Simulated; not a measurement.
Clean, relaxed (100) surface of BePd, space group Pm-3m (No. 221) (top face towards +c; atoms held fixed, by place in the list: 1, 2, 3):

```yaml
crystal:
  lattice:
    - [2.79764, 0.00000, 0.00000]
    - [0.00000, 2.79764, 0.00000]
    - [0.00000, 0.00000, 23.99410]
  atoms:
    - { symbol: Pd, position: [0.50000, 0.50000, 0.35425] }
    - { symbol: Be, position: [0.00000, 0.00000, 0.41255] }
    - { symbol: Pd, position: [0.50000, 0.50000, 0.47085] }
    - { symbol: Be, position: [0.00000, 0.00000, 0.52785] }
    - { symbol: Pd, position: [0.50000, 0.50000, 0.58963] }
    - { symbol: Be, position: [0.00000, 0.00000, 0.63599] }
```

Level of theory: DFT PBEsol, scalar-relativistic, plane waves, PAW. Cutoff 420 eV; k points 10×10×1 on the computed 6-atom cell (Γ-centred); Gaussian smearing, width 0.10 eV; no spin polarisation. The cell repeats along c with a dipole correction in the vacuum.

The adsorption energy is E(slab + adsorbate) − E(slab) − E(free adsorbate, spin-polarised where open-shell). With the adsorbate the cell is lengthened along c to keep the vacuum.

Q: B (atom) is put at the hollow (over Pd) at (0.50, 0.50) site, one adsorbate per 7.8 Å². What structure does it relax to?

A: E_ads = -5.21 eV. Contacts: B–Be 2.02 Å, B–Pd 2.11 Å.

```
CELL_PARAMETERS angstrom
2.79764 0.00000 0.00000
0.00000 2.79764 0.00000
0.00000 0.00000 25.99410
ATOMIC_POSITIONS crystal
Pd 0.50000 0.50000 0.32700
Be 0.00000 0.00000 0.38081
Pd 0.50000 0.50000 0.43462
Be 0.00000 0.00000 0.48947
Pd 0.50000 0.50000 0.54310
Be 0.00000 0.00000 0.60953
B 0.50000 0.50000 0.62428
```

Each end is the local minimum or symmetric point that its start leads to. The slab is only 7.0 Å thick, so the energies aren't converged with thickness.

For at least one of the starts the bottom face's work function also shifts by over 0.1 eV: the slab is too thin to screen the adsorbate, so the work functions aren't converged with thickness.

The adsorbed runs have no spin polarisation, so weakly bound open-shell ends lie too high.

Wall time of the runs, where recorded: PBEsol cell relaxation (2 atoms), 10 s on one thread of Arm Neoverse V1; PBEsol relaxation (4 runs, 6 to 7 atoms), 47 s to 2 min each on one thread (processor not recorded); PBEsol single point, 2.8 min on one thread (processor not recorded). Each time covers all that its run computed. Some hosts were shared with other jobs. The program was a development build.
